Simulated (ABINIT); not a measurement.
PtS:

```xyz
4
Lattice="3.4945 0.0000 0.0000 0.0000 3.4945 0.0000 0.0000 0.0000 6.1163" Properties=species:S:1:pos:R:3 pbc="T T T"
Pt    0.0000    1.7472    0.0000
Pt    1.7472    0.0000    3.0581
S     0.0000    0.0000    1.5291
S     0.0000    0.0000    4.5872
```

The cell comes from a database or a generator and needn't be the stable form of this composition.

Base run:

```yaml
Program: ABINIT 10.8.3 (patched build)
Functional: PBEsol
Potentials_or_basis: JTH PAW PBE v2.0
Cutoff: 544 eV
k_mesh: 8 × 8 × 5
Occupations: fermi-dirac, width 0.05 eV
Spin: no spin polarisation
```

Its results: band gap on the k mesh 0.29 eV, direct; pressure -1.8 GPa.

Task: After a change of settings the same cell gave: band gap on the k mesh 0.26 eV, direct; pressure -5.5 GPa. Which change was it?
A. functional from PBEsol to LDA; potentials or basis from JTH PAW PBE v2.0 to JTH PAW LDA v2.0
B. functional from PBEsol to r2SCAN; cutoff from 544 eV to 653 eV; fine-grid cutoff from 1088.46 eV to 1251.72 eV
C. functional from PBEsol to PBE

Result: A.

Caveats: spin-orbit coupling is left out, which moves the levels of the heavy elements; the atomic spheres overlap; the PAW data sets were made with another functional, which shifts forces and pressure a little (some runs).

Wall time of the runs with 4 atoms in the input: LDA band structure, 2.1 min; PBE band structure, 2.1 min; PBEsol band structure, 2.3 min; r2SCAN band structure, 7.7 min. They ran on one thread of Intel Xeon 6975P-C (Granite Rapids). Launch command: `abinit run.abi > log 2>&1`. Each time covers all that its run computed. The hosts were shared, so the times are rough.
